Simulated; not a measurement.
# TaO2 at several levels of theory

Method: DFT PBE, scalar-relativistic, plane waves. The atoms stay where they are, in a cell that isn't relaxed at these levels; pressure is positive in compression. Spin–orbit coupling is left out, which matters for the gaps of heavy elements.

```cif
data_structure
_symmetry_space_group_name_H-M 'P 1'
_symmetry_Int_Tables_number 1
_cell_length_a 5.0071
_cell_length_b 5.0071
_cell_length_c 2.8761
_cell_angle_alpha 90.000
_cell_angle_beta 90.000
_cell_angle_gamma 90.000
_cell_volume 72.11
loop_
_atom_site_label
_atom_site_type_symbol
_atom_site_fract_x
_atom_site_fract_y
_atom_site_fract_z
_atom_site_occupancy
Ta1 Ta 0.00000 0.00000 0.50000 1
Ta2 Ta 0.50000 0.50000 0.00000 1
O1 O 0.71472 0.28528 0.50000 1
O2 O 0.28528 0.71472 0.50000 1
O3 O 0.21472 0.21472 0.00000 1
O4 O 0.78528 0.78528 0.00000 1
```

* Γ-centred k-mesh: 8×8×12
* occupation rule: Gaussian smearing, 0.1 eV
* spin treatment: unpolarised

| set of potentials | cutoff (eV) | gap on mesh (eV) | P (GPa) | largest force (eV/Å) |
| --- | --- | --- | --- | --- |
| PAW (default set) | 420 | metal | -1.1 | 0.078 |
| PAW (harder set) | 930 | metal | -0.9 | 0.070 |
| norm-conserving potentials | 1240 | metal | -1.0 | 0.063 |

Cost: 3 timed runs behind this (PBE single point; inputs of 6 atoms) took 15 to 68 s of wall time each, on one thread of Arm Neoverse V1 or Intel Xeon at 2.7 GHz. Launch command: `dft run input.yaml --threads 1 --pin off --max-ram 2560MiB --backend cpu --events-out ev --progress --plain --runs-dir out`. The hosts were shared, so the times are rough. The program was a development build.
